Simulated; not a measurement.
## ZnCr2Se4, one structure, two calculations

Cell: a COD entry.

```cif
data_ZnCr2Se4
_symmetry_space_group_name_H-M 'Fd-3m:1'
_symmetry_Int_Tables_number 227
_cell_length_a 10.4400
_cell_length_b 10.4400
_cell_length_c 10.4400
_cell_angle_alpha 90.000
_cell_angle_beta 90.000
_cell_angle_gamma 90.000
loop_
_atom_site_label
_atom_site_type_symbol
_atom_site_symmetry_multiplicity
_atom_site_Wyckoff_symbol
_atom_site_fract_x
_atom_site_fract_y
_atom_site_fract_z
Zn Zn 8 a 0.5000 0.5000 0.0000
Cr Cr 16 d 0.1250 0.1250 0.6250
Se Se 32 e 0.8849 0.8849 0.3849
```

One atom of each set is listed; the run and its k-mesh use a cell of 14 atoms with edges of 7.38, 7.38, 7.38 Å.

First run. Level of theory: DFT, PBE, plane waves and PAW, scalar-relativistic, collinear spin, 420 eV cutoff, Γ-centred 5×5×5 k-points, Fermi–Dirac smearing 0.02 eV. Start moments as typed (μB): 3 on each Cr, none on the rest.

| site | V_zz (10²¹ V/m²) | η | m (μB) |
| --- | --- | --- | --- |
| Cr | -1.08 | 0.00 | 2.77 |
| Se | 7.54 | 0.00 | -0.06 |

Second run. The same atoms and settings, except that the mesh is 8×8×8 and the Fermi–Dirac smearing is 0.05 eV.

Q: Given the first result, estimate the second.

A: 

| site | V_zz | η | change of V_zz | m (μB) |
| --- | --- | --- | --- | --- |
| Cr | -1.08 | 0.00 | 0.00 | 2.77 |
| Se | 7.53 | 0.00 | -0.01 | -0.06 |

No V_zz moves by more than 0.01. Sites without a gradient aren't listed.

Semilocal functionals can leave a metal where correlation in the d or f shell opens a gap in the real compound, and that would change the values at and beside Cr. All moments are parallel here, as the start or the cell imposes; many such compounds order antiparallel, where fields and spin densities carried over to other atoms largely cancel. The magnetic order is the one that the run reached from its start moments, not necessarily the measured one.

Cost: of two timed runs behind this (inputs of 14 atoms), the shorter needed 31 s of wall time and the longer 76 s, on 4 threads of AMD EPYC 7R43 (Zen 3). Launch command: `dft run input.yaml --threads 4 --pin off --max-ram 10240MiB --backend cpu --events-out ev --progress --plain --runs-dir out`. The hosts were shared, and the program was a development build.
